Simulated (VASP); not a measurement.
# HgS (P3_221) in VASP: single point with PBEsol

Aim: the single point of HgS with PBEsol.

All numbers are computed with VASP 6.6.1; they aren't measurements. Logs are shortened: lines on timing, memory, paths and dates and some standing lists are left out, and cuts for length are marked.

**1. The cell of the first run**

Symmetry: P3_221, No. 154, trigonal system. The conventional cell has a = 4.145 Å, b = 4.145 Å, c = 9.496 Å, α = 90.00°, β = 90.00°, γ = 120.00°. Within 3.1 Å of Hg (site symmetry 2) lie 4 S at 2.37 to 3.09 Å. S (site symmetry 2) has 4 Hg at 2.37 to 3.09 Å within 3.1 Å.

**2. Single point, PBEsol**

File INCAR:

```
ALGO     = Normal         # electronic algorithm
EDIFF    = 1E-6           # SCF threshold, eV
ENCUT    = 500            # plane-wave cutoff, eV
GGA      = PS             # functional
GGA_COMPAT= F            
ISIF     = 2              # what is computed and relaxed
ISMEAR   = 0              # smearing method
LASPH    = T              # aspherical terms in the spheres
LCHARG   = F              # write CHGCAR
LREAL    = F              # projectors in reciprocal space
LWAVE    = F              # write WAVECAR
NBANDS   = 36             # bands
NELM     = 120            # most SCF steps
PREC     = Accurate       # precision mode
SIGMA    = 0.1            # smearing width, eV
```

File KPOINTS:

```
k-points
0
Gamma
  6 6 2
```

File POSCAR:

```
HgS
1.0
    4.1450000000      0.0000000000      0.0000000000
   -2.0725000000      3.5896752987      0.0000000000
    0.0000000000      0.0000000000      9.4960000000
Hg S
3 3
Direct
    0.7198000000      0.0000000000      0.6666666667
    0.0000000000      0.7198000000      0.3333333333
    0.2802000000      0.2802000000      0.0000000000
    0.4889000000      0.0000000000      0.1666666667
    0.0000000000      0.4889000000      0.8333333333
    0.5111000000      0.5111000000      0.5000000000
```

Potentials or basis: VASP PAW PBE potentials, release 64 (Hg, S).

Started as:

```
> cat potpaw_PBE.64/Hg/POTCAR potpaw_PBE.64/S/POTCAR > POTCAR
> mpirun -np 1 vasp_std > vasp.out
```

OUTCAR:

```text
EDIFF = 1E-6
   ENCUT = 500
   GGA = PS
   ISIF = 2
   ISMEAR = 0
   LASPH = T
   LREAL = F
   NELM = 120
   PREC = Accurate

 ion  position               nearest neighbor table
   1  0.720  0.000  0.667-   5 2.37   6 2.37   5 3.09   6 3.09   5 3.29   6 3.29   3 3.75   2 3.75

   2  0.000  0.720  0.333-   4 2.37   6 2.37   4 3.09   6 3.09   4 3.29   6 3.29   3 3.75   1 3.75

   3  0.280  0.280  0.000-   5 2.37   4 2.37   5 3.09   4 3.09   4 3.29   5 3.29   1 3.75   2 3.75

   4  0.489  0.000  0.167-   2 2.37   3 2.37   2 3.09   3 3.09   2 3.29   3 3.29
   5  0.000  0.489  0.833-   1 2.37   3 2.37   1 3.09   3 3.09   1 3.29   3 3.29
   6  0.511  0.511  0.500-   2 2.37   1 2.37   2 3.09   1 3.09   1 3.29   2 3.29

  LATTYP: Found a hexagonal cell.
 ALAT       =     4.1450000000
 C/A-ratio  =     2.2909529554

  Lattice vectors:

 A1 = (   4.1450000000,   0.0000000000,   0.0000000000)
 A2 = (  -2.0725000000,   3.5896752987,   0.0000000000)
 A3 = (   0.0000000000,   0.0000000000,   9.4960000000)

Analysis of symmetry for initial positions (statically):
=====================================================================
 Subroutine PRICEL returns:
 Original cell was already a primitive cell.

 Routine SETGRP: Setting up the symmetry group for a
 hexagonal supercell.

 Subroutine GETGRP returns: Found  6 space group operations
 (whereof  2 operations were pure point group operations)
 out of a pool of 24 trial point group operations.

The static configuration has the point symmetry C_2 .
 The point group associated with its full space group is D_3 .

Analysis of symmetry for dynamics (positions and initial velocities):
=====================================================================
 Subroutine PRICEL returns:
 Original cell was already a primitive cell.

 Routine SETGRP: Setting up the symmetry group for a
 hexagonal supercell.

 Subroutine GETGRP returns: Found  6 space group operations
 (whereof  2 operations were pure point group operations)
 out of a pool of 24 trial point group operations.

The dynamic configuration has the point symmetry C_2 .
 The point group associated with its full space group is D_3 .

 Subroutine INISYM returns: Found  6 space group operations
 (whereof  2 operations are pure point group operations),
 and found     1 'primitive' translations

[... 90 lines left out ...]
   NELM   =    120;   NELMIN=  2; NELMDL= -5     # of ELM steps
   EDIFF  = 0.1E-05   stopping-criterion for ELM
   LREAL  =      F    real-space projection
   EDIFFG = 0.1E-04   stopping-criterion for IOM
   NSW    =      0    number of steps for IOM
   IBRION =     -1    ionic relax: 0-MD 1-quasi-New 2-CG
   NFREE  =      0    steps in history (QN), initial steepest desc. (CG)
   ISIF   =      2    stress and relaxation
   ISYM   =      2    0-nonsym 1-usesym 2-fastsym
   POTIM  = 0.5000    time-step for ionic-motion
   TEBEG  =    0.0;   TEEND  =   0.0 temperature during run
   PSTRESS=    0.0 pullay stress
   NELECT =      54.0000    total number of electrons
   NUPDOWN=      -1.0000    fix difference up-down
   EMIN   =  10.00;   EMAX   =-10.00  energy-range for DOS
   EFERMI =   0.00;   METHOD = LEGACY
   ISMEAR =     0;   SIGMA  =   0.10  broadening in eV -4-tet -1-fermi 0-gaus
   EFERMI_NEDOS =   21; number of points for ismear=-14 and -15
   IALGO  =     38    algorithm
   IMIX   =      4    mixing-type and parameters
     AMIX     =   0.40;   BMIX     =  1.00
     AMIX_MAG =   1.60;   BMIX_MAG =  1.00
  volume/ion in A,a.u.               =      23.55       158.92
  Fermi-wavevector in a.u.,A,eV,Ry     =   1.188044  2.245078 19.203931  1.411449
  Thomas-Fermi vector in A             =   2.324182
   LORBIT       =      0    0 simple, 1 ext, 2 COOP (PROOUT), +10 PAW based schemes
   GGA     = PS    functional components
   LHFCALC =     F    Hartree Fock is set to
   AEXX    =    0.0000 exact exchange contribution
   IVDW    =     0    specifies the selected vdW correction
   LEPSILON=     F    determine dielectric tensor
   LRPA    =     F    only Hartree local field effects (RPA)
 non-spin polarized calculation
 Gauss-broadening in eV      SIGMA  =   0.10
  energy-cutoff  :      500.00
  volume of cell :      141.29
 maximum number of plane-waves:      3614
   NGX = 15   NGY = 15   NGZ = 35

 number of electron      54.0000005 magnetization

 Free energy of the ion-electron system (eV)
  ---------------------------------------------------
  ext. energy  EPLUGINS =         0.00000000
  ---------------------------------------------------
  free energy    TOTEN  =       -15.74758136 eV

  energy without entropy =      -15.74758136  energy(sigma->0) =      -15.74758136

 E-fermi :   2.6300     XC(G=0):  -9.9834

 val. band max:        2.1973468558   @ k =   0.0000   0.0000   0.0000
 cond. band min:       3.5966707211   @ k =   0.0000   0.0000   0.0000
 fundamental gap:      1.3993238653
 Fermi energy:         2.6300340431

 k-point     1 :       0.0000    0.0000    0.0000
  band No.  band energies     occupation
      1     -11.1405      2.00000
      2     -10.1572      2.00000
      3     -10.1572      2.00000
      4      -5.1052      2.00000
      5      -5.1052      2.00000
      6      -4.6343      2.00000
[... 535 lines left out ...]
     35       9.2207      0.00000
     36       9.2207      0.00000

------------------------ aborting loop because EDIFF is reached ----------------------------------------

  FORCE on cell =-STRESS in cart. coord.  units (eV):
  Direction    XX          YY          ZZ          XY          YZ          ZX
  --------------------------------------------------------------------------------------
  -------------------------------------------------------------------------------------
  Total        0.8158255      0.8158255      0.9220827      0.0000000     -0.0000000      0.0000000
  in kB        9.2509733      9.2509733     10.4558666      0.0000000     -0.0000000      0.0000000
  external PRESSURE =       9.6526044 kB  Pullay stress =       0.0000000 kB

 VOLUME and BASIS-vectors are now :
 -----------------------------------------------------------------------------
  energy-cutoff  :      500.00
  volume of cell :      141.29
      direct lattice vectors                 reciprocal lattice vectors
     4.145000000  0.000000000  0.000000000     0.241254524  0.139288364  0.000000000
    -2.072500000  3.589675299  0.000000000     0.000000000  0.278576728  0.000000000
     0.000000000  0.000000000  9.496000000     0.000000000  0.000000000  0.105307498

 POSITION                                       TOTAL-FORCE (eV/Angst)
 -----------------------------------------------------------------------------------
      2.98357      0.00000      6.33067         0.004877      0.000000     -0.000000
     -1.49179      2.58385      3.16533        -0.002439      0.004224      0.000000
      0.58071      1.00583      0.00000        -0.002439     -0.004224     -0.000000
      2.02649      0.00000      1.58267         0.257498      0.000000      0.000000
     -1.01325      1.75499      7.91333        -0.128749      0.223000     -0.000000
      1.05925      1.83468      4.74800        -0.128749     -0.223000     -0.000000
 -----------------------------------------------------------------------------------
    total drift:                               -0.000004     -0.000006     -0.000000

  FREE ENERGIE OF THE ION-ELECTRON SYSTEM (eV)
  ---------------------------------------------------
  free  energy   TOTEN  =       -15.7475813552 eV

  energy  without entropy=      -15.7475813552  energy(sigma->0) =      -15.74758136
```

OSZICAR:

```text
N       E                     dE             d eps       ncg     rms          rms(c)
DAV:   1     0.385139005933E+03    0.38514E+03   -0.25031E+04  1008   0.133E+03
DAV:   2     0.739346507905E+01   -0.37775E+03   -0.36351E+03  1080   0.332E+02
DAV:   3    -0.170226719686E+02   -0.24416E+02   -0.24187E+02  1204   0.813E+01
DAV:   4    -0.173433711765E+02   -0.32070E+00   -0.32015E+00  1140   0.920E+00
DAV:   5    -0.173478692237E+02   -0.44980E-02   -0.44978E-02  1152   0.113E+00    0.175E+01
DAV:   6    -0.157732610794E+02    0.15746E+01   -0.36873E+00  1280   0.183E+01    0.135E+01
DAV:   7    -0.157711785593E+02    0.20825E-02   -0.12696E+00  1076   0.514E+00    0.489E+00
DAV:   8    -0.157491524671E+02    0.22026E-01   -0.16296E-01  1124   0.333E+00    0.708E-01
DAV:   9    -0.157475307999E+02    0.16217E-02   -0.18305E-02  1092   0.124E+00    0.193E-01
DAV:  10    -0.157475799136E+02   -0.49114E-04   -0.84242E-04  1108   0.162E-01    0.141E-01
DAV:  11    -0.157475757103E+02    0.42034E-05   -0.33645E-04  1104   0.140E-01    0.362E-02
DAV:  12    -0.157475811540E+02   -0.54437E-05   -0.52550E-05  1080   0.418E-02    0.300E-02
DAV:  13    -0.157475813552E+02   -0.20120E-06   -0.11115E-06   692   0.562E-03
   1 F= -.15747581E+02 E0= -.15747581E+02  d E =-.177114E-10
```

stdout:

```text
POSCAR found type information on POSCAR HgS
 POSCAR found :  2 types and       6 ions
 scaLAPACK will be used
 -----------------------------------------------------------------------------
|                                                                             |
|                                                                             |
|     You enforced a specific xc type in the INCAR file but a different       |
|     I HOPE YOU KNOW WHAT YOU ARE DOING!                                     |
|                                                                             |
 -----------------------------------------------------------------------------

 LDA part: xc-table for (Slater+PW92), standard interpolation
 POSCAR, INCAR and KPOINTS ok, starting setup
 FFT: planning ... GRIDC
 FFT: planning ... GRID_SOFT
 FFT: planning ... GRID
 WAVECAR not read
 entering main loop
```

Run time: 69 s. Hardware: 1 thread of AMD EPYC 7R43 (Zen 3), shared host; peak memory 0.21 GiB.

Results:

```yaml
Free_energy: -15.7476 eV
Pressure: 1.0 GPa
Largest_force: 0.257 eV/Å
Band_gap_on_the_k_mesh: 1.40 eV
```

Forces in eV/Å, atoms in the order of the input:
```
Hg   0.005  0.000  0.000
Hg  -0.002  0.004  0.000
Hg  -0.002 -0.004  0.000
S    0.257  0.000  0.000
S   -0.129  0.223  0.000
S   -0.129 -0.223  0.000
```

Levels at points of the mesh, in eV from the valence-band top:
| k point | band 23 | band 24 | band 25 | band 26 | band 27 | band 28 | band 29 | band 30 | band 31 | band 32 |
| --- | --- | --- | --- | --- | --- | --- | --- | --- | --- | --- |
| (0.00, 0.00, 0.00) | -1.41 | -1.41 | -0.31 | 0.00 | 0.00 | 1.40 | 3.28 | 3.28 | 4.87 | 4.87 |
| (0.50, 0.00, 0.00) | -2.55 | -2.03 | -1.10 | -0.73 | -0.64 | 1.71 | 2.96 | 3.00 | 3.33 | 5.49 |
| (0.00, 0.00, 0.50) | -1.29 | -1.29 | -0.06 | -0.01 | -0.01 | 2.31 | 2.31 | 2.90 | 4.80 | 5.86 |
| (0.50, 0.00, 0.50) | -2.13 | -1.82 | -1.74 | -0.73 | -0.67 | 2.00 | 2.68 | 3.06 | 4.01 | 5.05 |

Caveat: the PAW data sets were made with another functional, which shifts forces and pressure a little; spin-orbit coupling is left out, which moves the levels of the heavy elements. A k mesh can miss the band edges.
